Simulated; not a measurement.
Density of states of TlF (Fm-3m, a = 5.566 Å, b = 5.566 Å, c = 5.566 Å, α = 90.00°, β = 90.00°, γ = 90.00°), in states per eV and primitive cell, averaged over bins of 0.5 eV. Level of theory: DFT r2SCAN, scalar-relativistic, plane waves, PAW.

Plane waves to 500 eV, a k mesh through Γ of 8×8×8 on the computed 2-atom cell and Gaussian smearing (0.02 eV); no spin polarisation.

The cell is relaxed at this level. The states (both spins) are summed by tetrahedra on a 12×12×12 mesh at the self-consistent density. Energies are bin centres; the table starts no lower than −8 eV and ends at 6 eV, or lower where the solved bands end.

The gap is 2.38 eV at this level, with the zero inside it.

```tsv
E − E_F (eV)	total	F 2p	Tl 6p	Tl 6s	F 2s
-6.10	2.30	0.81	0.23	1.20	0.03
-5.60	1.17	0.54	0.13	0.48	0.00
-5.10	0.53	0.29	0.06	0.17	0.00
-4.60	0.86	0.69	0.12	0.03	0.00
-4.10	4.76	4.34	0.32	0.04	0.00
-3.60	2.47	2.35	0.05	0.01	0.00
-3.10	0.34	0.20	0.02	0.11	0.00
-2.60	0.94	0.52	0.05	0.35	0.01
-2.10	1.49	0.77	0.06	0.64	0.01
-1.60	1.10	0.58	0.03	0.49	0.00
-1.10	0.04	0.02	0.00	0.02	0.00
-0.60	0.00	0.00	0.00	0.00	0.00
-0.10	0.00	0.00	0.00	0.00	0.00
0.40	0.00	0.00	0.00	0.00	0.00
0.90	0.00	0.00	0.00	0.00	0.00
1.40	0.08	0.00	0.07	0.00	0.01
1.90	0.28	0.01	0.23	0.01	0.02
2.40	0.52	0.03	0.42	0.03	0.03
2.90	1.07	0.09	0.83	0.08	0.04
3.40	1.21	0.16	0.90	0.09	0.02
3.90	0.47	0.04	0.36	0.05	0.01
4.40	0.80	0.08	0.65	0.04	0.01
4.90	0.83	0.07	0.69	0.03	0.00
5.40	0.88	0.05	0.76	0.03	0.00
```

The columns after the total are the main Löwdin projections on the occupied valence shells of the potentials; 1 other is left out. The rest of the total lies in those, in shells that are empty in the free atom, which aren't projected, and between the atoms.

Spin-orbit coupling is left out, which matters for the bands of heavy elements.

Timing: 3 timed runs behind this (inputs of 2 atoms) took 17 to 41 s of wall time each, on one thread (processor not recorded). Of these: r2SCAN single point, 33 s. The program was a development build.
